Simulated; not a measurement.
An input for CsMgPO4

```yaml
crystal:
  lattice:
    - [5.50344, 0.0, 0.0]
    - [0.0, 8.95501, 0.0]
    - [-5.388746399, 0.0, 9.5813035511]
  atoms:
    - { symbol: CSx, position: [0.542804265, 0.9968786772, 0.7902278958] }
    - { symbol: Cs, position: [0.457195735, 0.4968786772, 0.7097721042] }
    - { symbol: Cs, position: [0.457195735, 0.0031213228, 0.2097721042] }
    - { symbol: Cs, position: [0.542804265, 0.5031213228, 0.2902278958] }
    - { symbol: Mg, position: [0.1603541895, 0.8181753706, 0.4198184004] }
    - { symbol: Mg, position: [0.8396458105, 0.3181753706, 0.0801815996] }
    - { symbol: Mg, position: [0.8396458105, 0.1818246294, 0.5801815996] }
    - { symbol: Mg, position: [0.1603541895, 0.6818246294, 0.9198184004] }
    - { symbol: P, position: [0.824630294, 0.7036427058, 0.0849991702] }
    - { symbol: P, position: [0.175369706, 0.2036427058, 0.4150008298] }
    - { symbol: P, position: [0.175369706, 0.2963572942, 0.9150008298] }
    - { symbol: P, position: [0.824630294, 0.7963572942, 0.5849991702] }
    - { symbol: O, position: [0.528711989, 0.7619832992, 0.9793228815] }
    - { symbol: O, position: [0.471288011, 0.2619832992, 0.5206771185] }
    - { symbol: O, position: [0.471288011, 0.2380167008, 0.0206771185] }
    - { symbol: O, position: [0.528711989, 0.7380167008, 0.4793228815] }
    - { symbol: O, position: [0.8979594187, 0.7578546091, 0.2326886835] }
    - { symbol: O, position: [0.1020405813, 0.2578546091, 0.2673113165] }
    - { symbol: O, position: [0.1020405813, 0.2421453909, 0.7673113165] }
    - { symbol: O, position: [0.8979594187, 0.7421453909, 0.7326886835] }
    - { symbol: O, position: [0.0369869829, 0.7670924315, 0.0435945422] }
    - { symbol: O, position: [0.9630130171, 0.2670924315, 0.4564054578] }
    - { symbol: O, position: [0.9630130171, 0.2329075685, 0.9564054578] }
    - { symbol: O, position: [0.0369869829, 0.7329075685, 0.5435945422] }
    - { symbol: O, position: [0.830772487, 0.531689437, 0.0829301111] }
    - { symbol: O, position: [0.169227513, 0.031689437, 0.4170698889] }
    - { symbol: O, position: [0.169227513, 0.468310563, 0.9170698889] }
    - { symbol: O, position: [0.830772487, 0.968310563, 0.5829301111] }
kpoints:
  mp_grid: { grid: [4, 3, 2] }
scf:
  occupations: { method: fermi_dirac, width: 0.02 }
  max_iter: 80
hamiltonian:
  xc: pbe
  pseudopotentials: { kind: paw }
output:
  forces: true
  stress: true
  populations: true
  efg:
    quadrupole_moments_barn: { Cs: -0.00343, Mg: 0.1994, O: -0.02558 }
    contact_densities: true
```

```sh
dft run input.yaml --threads 1 --pin off --max-ram 3072MiB --backend cpu --events-out ev --progress --plain --runs-dir out
```

Question: Does this calculation finish, and if not, why?

Answer: The input was rejected before any iteration. The input holds an unknown element. The program says:

```
Error: YAML parse error: error: line 7 column 17: `CSx` is not an element symbol (H … Og, case-exact)
 --> <input>:7:17
  |
5 |     - [-5.388746399, 0.0, 9.5813035511]
6 |   atoms:
7 |     - { symbol: CSx, position: [0.542804265, 0.9968786772, 0.7902278958] }
  |                 ^ `CSx` is not an element symbol (H … Og, case-exact)
8 |     - { symbol: Cs, position: [0.457195735, 0.4968786772, 0.7097721042] }
9 |     - { symbol: Cs, position: [0.457195735, 0.0031213228, 0.2097721042] }
  |
```

Against a sound input the change was `crystal.atoms[0].symbol`: Cs → CSx; `scf.max_iter`: not typed → 80.

With the sound settings the run converges and gives V_zz (10²¹ V/m²) Cs 2.47 (η 0.89), Mg 0.47 (η 0.30), P 0.21 (η 0.71), O13 8.88 (η 0.08), O17 9.13 (η 0.10), O21 8.73 (η 0.08), among others; a site carries the number of its first atom in the input. These hold for the positions as typed, which a relaxation reached. Without spin–orbit coupling (the program notes it for Cs) the gradients can shift by some per cent, and by up to a factor of two, as the program warns. The database positions were far from equilibrium, so the relaxed structure may not be the compound's real one.
